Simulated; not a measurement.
**SiRu: a trial structure relaxed**

Aim: relax SiRu from this start, structure listed in a database for this formula (P2_13, No. 198), and see where it ends.

Method: DFT r2SCAN, scalar-relativistic, plane waves, PAW.

### Step 1. Starting point

Symmetry: P2_13, No. 198, cubic system. The conventional cell has a = 4.709 Å, b = 4.709 Å, c = 4.709 Å, α = 90.00°, β = 90.00°, γ = 90.00°. Si (site symmetry 3) is surrounded by 7 Ru at 2.38 to 2.70 Å. Around Ru (site symmetry 3) lie 7 Si at 2.38 to 2.70 Å.

Structure file:

```
Si Ru
1.0
     4.70860    0.00000    0.00000
     0.00000    4.70860    0.00000
     0.00000    0.00000    4.70860
Si Ru
4 4
Direct
  0.16242 0.33758 0.66242
  0.33758 0.66242 0.16242
  0.66242 0.16242 0.33758
  0.83758 0.83758 0.83758
  0.87059 0.62941 0.37059
  0.62941 0.37059 0.87059
  0.37059 0.87059 0.62941
  0.12941 0.12941 0.12941
```

### Step 2. Probe: one point at the start

input.yaml reads:

```yaml
crystal:
  lattice:
    - [4.70859538, 0.0, 0.0]
    - [0.0, 4.70859538, 0.0]
    - [0.0, 0.0, 4.70859538]
  atoms:
    - { symbol: Si, position: [0.16242227, 0.33757773, 0.66242227] }
    - { symbol: Si, position: [0.33757773, 0.66242227, 0.16242227] }
    - { symbol: Si, position: [0.66242227, 0.16242227, 0.33757773] }
    - { symbol: Si, position: [0.83757773, 0.83757773, 0.83757773] }
    - { symbol: Ru, position: [0.87059449, 0.62940551, 0.37059449] }
    - { symbol: Ru, position: [0.62940551, 0.37059449, 0.87059449] }
    - { symbol: Ru, position: [0.37059449, 0.87059449, 0.62940551] }
    - { symbol: Ru, position: [0.12940551, 0.12940551, 0.12940551] }
basis:
  ecutwfc: 500
kpoints:
  mp_grid: { grid: [4, 4, 4] }
hamiltonian:
  xc: r2scan
scf:
  occupations: { method: gaussian, width: 0.1 }
  lower_state_search: "off"
output:
  forces: true
  stress: true
  eigenvalues: true
```

On the command line:

```bash
> dft run input.yaml --threads 1 --pin off --max-ram 2560MiB --backend cpu --events-out ev --progress --plain --runs-dir out
```

The log of the run, shortened:

```text
[...]
SCF converged after 7 iterations
Free energy (F): -26124.372503 eV
[...]
E sigma→0 (E₀):  -26124.371589 eV
Entropy (-TS):   -0.001828 eV (-0.229 meV/atom)
Fermi energy:    18.212490 eV
[...]
--- Forces (eV/Å), atoms counted from 1 ---
  atom   1  Si     0.00254843    -0.00254843     0.00254843
  atom   2  Si    -0.00254843     0.00254843     0.00254843
  atom   3  Si     0.00254843     0.00254843    -0.00254843
  atom   4  Si    -0.00254843    -0.00254843    -0.00254843
  atom   5  Ru     0.00795966    -0.00795966     0.00795966
  atom   6  Ru    -0.00795966     0.00795966     0.00795966
  atom   7  Ru     0.00795966     0.00795966    -0.00795966
  atom   8  Ru    -0.00795966    -0.00795966    -0.00795966
[...]
--- Stress (GPa, compression-positive) ---
       -0.631156       0.000000      -0.000000
        0.000000      -0.631156       0.000000
       -0.000000      -0.000000      -0.631156
  P = ⅓ Tr σ = -0.6312 GPa (-6.312 kbar)
--- Band table (eV; the first three rows and the last of 11) ---
[...]
```

It took 11 s on 1 thread of Arm Neoverse V2, shared host; peak memory 0.5 GiB.

Read-out: pressure -0.6 GPa, largest force 0.01 eV/Å, gap on this mesh 0.30 eV. The gap decides the next run's mesh: 8×8×8 points and a smearing of 0.01 eV.

### Step 3. Full relaxation

Edit input.yaml of step 2 so:

```diff
@@ -17,3 +17,3 @@
 kpoints:
-  mp_grid: { grid: [4, 4, 4] }
+  mp_grid: { grid: [8, 8, 8] }
 hamiltonian:
@@ -21,4 +21,3 @@
 scf:
-  occupations: { method: gaussian, width: 0.1 }
-  lower_state_search: "off"
+  occupations: { method: gaussian, width: 0.01 }
 output:
@@ -27 +26,6 @@
   eigenvalues: true
+relax:
+  adjacent_minimum: "off"
+  f_tol: 0.01
+  max_steps: 80
+  cell: { stress_tol: 0.05 }
```

On the command line:

```bash
> dft run input.yaml --threads 1 --pin off --max-ram 2560MiB --backend cpu --events-out ev --progress --plain --runs-dir out
```

The log of the run, shortened:

```text
Warning: RAYON_NUM_THREADS=1 ignored (pool sized by the plan → 1); use --threads N
[...]
Pseudopotentials: kind: paw
Pseudopotential: Si, paw, valence charge 4, recommended cutoff 500 eV (meta_gga), Si.paw
Pseudopotential: Ru, paw, valence charge 16, recommended cutoff 500 eV (meta_gga), Ru.paw
Functional definition: r2SCAN
[...]
Crystal: 8 atoms, lattice volume = 104.394 Å³
Basis set: ecut = 500 eV, 2601 PW (Γ), exchange–correlation on 144×144×144 points (64 copies of the dense FFT grid, shifted against one another)
Bands: 48, of which v1, the nominal top of the filled ones, is band 40 counted from 1 (39 counted from 0)
Symmetry: 12 space group operations
Space group: P213 (ITA 198), of the structure as read, at distance tolerance 4.7e-5 Å
k-points: 45 of 512 (time reversal used)
[...]
  cell:  # Å, volume = 104.1384 Å³
    - [4.704754910804496, 6.098778157226247e-34, -2.8888949165808538e-34]
    - [6.740754805355325e-34, 4.704754910804496, 1.925929944387236e-34]
    - [-2.728400754548584e-34, 1.925929944387236e-34, 4.704754910804496]
  atoms:
    - { symbol: Si, position: [0.16241410875153864, 0.3375858912484614, 0.6624141087515385] }
    - { symbol: Si, position: [0.3375858912484614, 0.6624141087515385, 0.16241410875153864] }
    - { symbol: Si, position: [0.6624141087515385, 0.16241410875153864, 0.3375858912484614] }
    - { symbol: Si, position: [0.8375858912484615, 0.8375858912484615, 0.8375858912484615] }
    - { symbol: Ru, position: [0.8705720458355476, 0.6294279541644524, 0.37057204583554754] }
    - { symbol: Ru, position: [0.6294279541644524, 0.37057204583554754, 0.8705720458355476] }
    - { symbol: Ru, position: [0.37057204583554754, 0.8705720458355476, 0.6294279541644524] }
    - { symbol: Ru, position: [0.1294279541644524, 0.1294279541644524, 0.1294279541644524] }
```

Wall time 3.5 min (1 thread of Arm Neoverse V2, shared host); peak memory 0.61 GiB.

Step by step:

```
step  energy from step 1 (eV/cell)  largest force component (eV/Å)  pressure (GPa)  volume (Å³)
   1                        0.0000                          0.0097           -0.63       104.39
   2                       -0.0006                          0.0002            0.18       104.06
   3                       -0.0006                          0.0012            0.00       104.14
   4                       -0.0006                          0.0007            0.00       104.14
   5                       -0.0005                          0.0007            0.00       104.14
```

Step 1 is the start. Step 5 repeats the geometry before it on a plane-wave basis chosen anew for that cell, so its energy need not be comparable with the rows above.

|  | before | after | change |
| --- | --- | --- | --- |
| a (Å) | 4.709 | 4.705 | -0.1 % |
| b (Å) | 4.709 | 4.705 | -0.1 % |
| c (Å) | 4.709 | 4.705 | -0.1 % |
| volume (Å³/atom) | 13.05 | 13.02 | -0.2 % |
| shortest distance (Å) | 2.380 | 2.378 | -0.1 % |
| space group (0.01 Å) | P2_13 | P2_13 | same |

Forces and stress were held to the start's 12 operations: a distortion of lower symmetry was not tested.

### Step 4. Changing settings: xc lda, hubbard.sites [{species: Ru, l: d, u_eff: 8.0}], hubbard.double_counting fll, ecutwfc left out

input.yaml reads:

```yaml
crystal:
  lattice:
    - [4.7047549108, 0.0, 0.0]
    - [0.0, 4.7047549108, 0.0]
    - [0.0, 0.0, 4.7047549108]
  atoms:
    - { symbol: Si, position: [0.1624141088, 0.3375858912, 0.6624141088] }
    - { symbol: Si, position: [0.3375858912, 0.6624141088, 0.1624141088] }
    - { symbol: Si, position: [0.6624141088, 0.1624141088, 0.3375858912] }
    - { symbol: Si, position: [0.8375858912, 0.8375858912, 0.8375858912] }
    - { symbol: Ru, position: [0.8705720458, 0.6294279542, 0.3705720458] }
    - { symbol: Ru, position: [0.6294279542, 0.3705720458, 0.8705720458] }
    - { symbol: Ru, position: [0.3705720458, 0.8705720458, 0.6294279542] }
    - { symbol: Ru, position: [0.1294279542, 0.1294279542, 0.1294279542] }
kpoints:
  mp_grid: { grid: [8, 8, 8] }
hamiltonian:
  xc: lda
  hubbard: { sites: [{ species: Ru, l: d, u_eff: 8.0 }], double_counting: fll }
scf:
  occupations: { method: gaussian, width: 0.01 }
output:
  forces: true
  eigenvalues: true
  stress: true
```

On the command line:

```bash
> dft run input.yaml --threads 1 --pin off --max-ram 2560MiB --backend cpu --events-out ev --progress --plain --runs-dir out
```

The log of the run, shortened:

```text
Warning: RAYON_NUM_THREADS=1 ignored (pool sized by the plan → 1); use --threads N
Si: projections on atomic orbitals take those of the free atom [Ne] 3s2 3p2, of charge +0.00 (hamiltonian.pseudopotentials.projection_atoms); the dataset's partial waves leave at most 6.1e-8 of an orbital's norm unspanned inside its sphere
Ru: projections on atomic orbitals take those of the free atom [Ar 3d10] 4s2 4p6 4d7 5s1, of charge +0.00 (hamiltonian.pseudopotentials.projection_atoms); the dataset's partial waves leave at most 8.1e-6 of an orbital's norm unspanned inside its sphere
[...]
Pseudopotentials: kind: paw
Pseudopotential: Si, paw, valence charge 4, recommended cutoff 420 eV (normal), Si.paw
Pseudopotential: Ru, paw, valence charge 16, recommended cutoff 420 eV (normal), Ru.paw
Functional definition: SPW92
[...]
Crystal: 8 atoms, lattice volume = 104.138 Å³
Basis set: ecut = 420 eV, 2007 PW (Γ)
[...]
SCF converged after 9 iterations
Free energy (F): -25445.411347 eV
[...]
E sigma→0 (E₀):  -25445.411347 eV
Fermi energy:    17.522279 eV
[...]
--- Forces (eV/Å), atoms counted from 1 ---
  atom   1  Si    -0.01531284     0.01531284    -0.01531284
  atom   2  Si     0.01531284    -0.01531284    -0.01531284
  atom   3  Si    -0.01531284    -0.01531284     0.01531284
  atom   4  Si     0.01531284     0.01531284     0.01531284
  atom   5  Ru    -0.07843576     0.07843576    -0.07843576
  atom   6  Ru     0.07843576    -0.07843576    -0.07843576
  atom   7  Ru    -0.07843576    -0.07843576     0.07843576
  atom   8  Ru     0.07843576     0.07843576     0.07843576
[...]
--- Stress (GPa, compression-positive) ---
      -10.272930       0.000000      -0.000000
        0.000000     -10.272930      -0.000000
        0.000000      -0.000000     -10.272930
  P = ⅓ Tr σ = -10.2729 GPa (-102.729 kbar)
--- Band table (eV; the first three rows and the last of 45) ---
[...]
Occupation matrices written to <dir>
```

Run time: 28 s. Hardware: 1 thread of Arm Neoverse V2, shared host; peak memory 0.53 GiB.

```csv
run,ending,energy change,pressure (GPa),gap (eV),force (eV/Å),cycles,time
step 3,converged,-,0.0,0.30,0.00,-,3.5 min
variant,converged,not comparable,-10.3,0.33,0.14,9,28 s
```

After a change of functional the difference of the totals has no physical meaning; the pressure goes from 0.0 to -10.3 GPa, the gap on the mesh goes from 0.30 to 0.33 eV and the largest force goes from 0.00 to 0.14 eV/Å. The Hubbard U and cutoff changed too.

### Step 5. Results

Formation energies count from the elements, computed with the same settings in runs not shown here.

| quantity | value |
| --- | --- |
| cell | a = 4.705 Å, b = 4.705 Å, c = 4.705 Å, α = 90.00°, β = 90.00°, γ = 90.00° |
| space group | P2_13 (No. 198) |
| volume | 13.02 Å³/atom |
| gap on the mesh | 0.30 eV |
| formation energy from the elements | -0.659 eV/atom |

**Reading.** The space group stayed P2_13, and from the first guess the volume went from 13.05 to 13.02 Å³/atom. With -0.66 eV/atom it lies under the elements, which doesn't yet make it stable against other compounds of them.
